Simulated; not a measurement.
The system is TiPd.

```
CELL_PARAMETERS angstrom
3.18000 0.00000 0.00000
0.00000 3.18000 0.00000
0.00000 0.00000 3.18000
ATOMIC_POSITIONS crystal
Pd 0.00000 0.00000 0.00000
Ti 0.50000 0.50000 0.50000
```

* Program: an electronic-structure code
* Task: relaxation of cell and atoms
* Functional: PBE0
* Potentials or basis: built-in PAW
* Cutoff: 420 eV (not typed: the program's choice for these potentials)
* k mesh: 4 × 4 × 4
* Occupations: fermi-dirac, width 0.05 eV
* Spin: no spin polarisation

At the start: volume 16.08 Å³/atom.

Question: Where does the relaxation end?

Answer: It ends after 4 steps and the volume is 15.61 Å³/atom (-2.9 %); space group Pm-3m (No. 221, to 0.05 Å).

Step by step:
```
step  energy change (eV)  largest force (eV/Å)  volume (Å³)
   1              0.0000                0.0000        32.16
   2             -0.0152                0.0000        31.28
   3             -0.0153                0.0000        31.22
   4             -0.0142                0.0000        31.22
```

Final structure:
```
CELL_PARAMETERS angstrom
3.14880 0.00000 0.00000
0.00000 3.14880 0.00000
0.00000 0.00000 3.14880
ATOMIC_POSITIONS crystal
Pd 0.00000 0.00000 0.00000
Ti 0.50000 0.50000 0.50000
```

Caveat: the k mesh is coarse (spacing up to 0.49 Å⁻¹), so the values aren't converged, least of all with exact exchange; the plane-wave basis is chosen anew once the cell has moved, so the energies of steps on either side of that aren't comparable; the PAW data sets come from PBE, with cores solved anew for the run's functional, which leaves a small shift of forces and pressure.

The PBE0 cell relaxation behind this (2 atoms in its input) took 29 s (wall time) on 2 threads of Intel Xeon Platinum 8488C (Sapphire Rapids), with a peak memory of 0.73 GiB. Command: `dft run input.yaml --threads 2 --pin off --max-ram 5632MiB --backend cpu --events-out ev --progress --plain --runs-dir out`. The host was shared, so the time is rough. The program was a development build.
